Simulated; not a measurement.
The system is MnPt.

```
Pt Mn
1.0
     2.83000    0.00000    0.00000
     0.00000    2.83000    0.00000
     0.00000    0.00000    3.66000
Pt Mn
1 1
Direct
  0.50000 0.50000 0.50000
  0.00000 0.00000 0.00000
```

Base run:

```yaml
Program: an electronic-structure code
Functional: PBEsol
Potentials_or_basis: all-electron LAPW, scalar-relativistic
Cutoff: 266 eV
Density_cutoff: 1063 eV
Basis_error_allowed: 0.001 eV/atom
k_mesh: 9 × 9 × 7
Occupations: fermi-dirac, width 0.05 eV
Spin: collinear spin, ferromagnetic start
Starting_moments: "[0.0, 4.0] μB"
```

Its results: pressure -4.1 GPa; net moment 4.14 μB per cell; site moments Pt +0.35; Mn +3.75 μB.

Task: After a change of settings the same cell gave: pressure -11.4 GPa; net moment 4.00 μB per cell; site moments Pt +0.34; Mn +3.62 μB. Which change was it?
A. k mesh from 9 × 9 × 7 to 7 × 7 × 5
B. functional from PBEsol to LDA
C. occupations from fermi-dirac, width 0.05 eV to gaussian, width 0.05 eV
D. functional from PBEsol to r2SCAN

Result: B.

LDA binds more tightly than PBEsol, so the same cell stands under less pressure.

Not every run made on this cell is shown here.

Cost: 7 timed runs behind this (inputs of 2 atoms) needed 12 to 51 s of wall time each (median 30 s), on 2 threads of Arm Neoverse V1 or Arm Neoverse V2. Among them: PBEsol single point (2 runs), 12 to 32 s each; r2SCAN band structure, 51 s. This isn't a like-for-like benchmark. The hosts were shared with other jobs. The program was a development build.
